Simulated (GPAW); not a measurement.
Runs of GPAW 26.7.0 on Au. Symmetry: Cmcm, No. 63, orthorhombic system. The conventional cell has a = 2.823 Å, b = 5.112 Å, c = 4.893 Å, α = 90.00°, β = 90.00°, γ = 90.00°. Around Au (site symmetry m2m) lie 12 Au at 2.82 to 2.97 Å. This isn't the form of Au at room conditions, which is fcc.

| task | level | potentials or basis | cell | k mesh | band path | band points | optimizer | fmax | max steps | gap on the mesh (eV) | pressure (GPa) | V0 of scaled cells (Å³/atom) | relaxed volume (Å³/atom) | B0 (GPa) | largest force (eV/Å) |
| --- | --- | --- | --- | --- | --- | --- | --- | --- | --- | --- | --- | --- | --- | --- | --- |
| equation of state | PBEsol | PAW data sets generated in the run's folder for this functional, pw | as given | 9 × 9 × 5 | - | - | - | - | - | - | - | (a) | - | (c) | - |
| equation of state | LDA | the program's PAW data sets (release 1.2.1) made for this functional, pw | as given | 9 × 9 × 5 | - | - | - | - | - | - | - | 16.94 | - | 192 | - |
| band structure | LDA | the program's PAW data sets (release 1.2.1) made for this functional, pw | as given | 9 × 9 × 5 | GXSRAZGYX1A1TY,ZT | 100 | - | - | - | - | -7.1 | - | - | - | 0.02 |
| relaxation of cell and atoms | PBEsol+D3 | PAW data sets generated in the run's folder for this functional, pw | relaxed | 8 × 8 × 4 | - | - | BFGS | 0.02 eV/Å | 60 | none | 0.0 | - | 16.88 | - | - |
| relaxation of cell and atoms | PBEsol+D3(BJ) | PAW data sets generated in the run's folder for this functional, pw | relaxed | 8 × 8 × 4 | - | - | BFGS | 0.02 eV/Å | 60 | none | -0.1 | - | 16.79 | - | - |
| band structure | PBEsol | PAW data sets generated in the run's folder for this functional, pw | as given | 9 × 9 × 5 | GXSRAZGYX1A1TY,ZT | 100 | - | - | - | - | (b) | - | - | - | 0.02 |
| relaxation of cell and atoms | PBEsol | PAW data sets generated in the run's folder for this functional, pw | relaxed | 8 × 8 × 4 | - | - | BFGS | 0.02 eV/Å | 60 | none | 0.1 | - | 17.36 | - | - |
| relaxation of cell and atoms | PBEsol+D4 | PAW data sets generated in the run's folder for this functional, pw | relaxed | 8 × 8 × 4 | - | - | BFGS | 0.02 eV/Å | 60 | none | 0.0 | - | 17.03 | - | - |

Alike in all rows: no spin polarisation; cutoff (eV) 600; smearing fermi-dirac 0.05 eV.

Task: Estimate the missing entries.

Result: (a) 17.34; (b) -3.0; (c) 172.

Caveats: with this Au data set, volumes or pressures lay over 1.5 % or 2 GPa off other programs in two to four cells of ten; the real-space grid changes only in steps as the cell moves (some runs); pairwise dispersion overbinds metals, which lowers pressure and volume (some runs); the cell was scaled at fixed shape and fractional positions, which overstates the stiffness of a crystal with free parameters, most of all of layers and chains (some runs).

A k mesh can miss the band edges, and the runs leave out spin-orbit coupling on Au.

A gap of «none» marks a metal or a gap under the smearing width.

Not every run made on this cell is shown here.

Timing: 8 timed runs behind this (inputs of 2 atoms) needed 76 s to 8.7 min of wall time each (median 4.3 min), on one thread of various Arm Neoverse and Intel Xeon processors. Among them: LDA band structure, 76 s; PBEsol band structure, 79 s; PBEsol+D3 cell relaxation, 4.1 min; PBEsol+D3(BJ) cell relaxation, 4.5 min; LDA equation of state, 5 min; PBEsol equation of state, 8.7 min. This isn't a like-for-like benchmark. The hosts were shared with other jobs, which can slow a run.
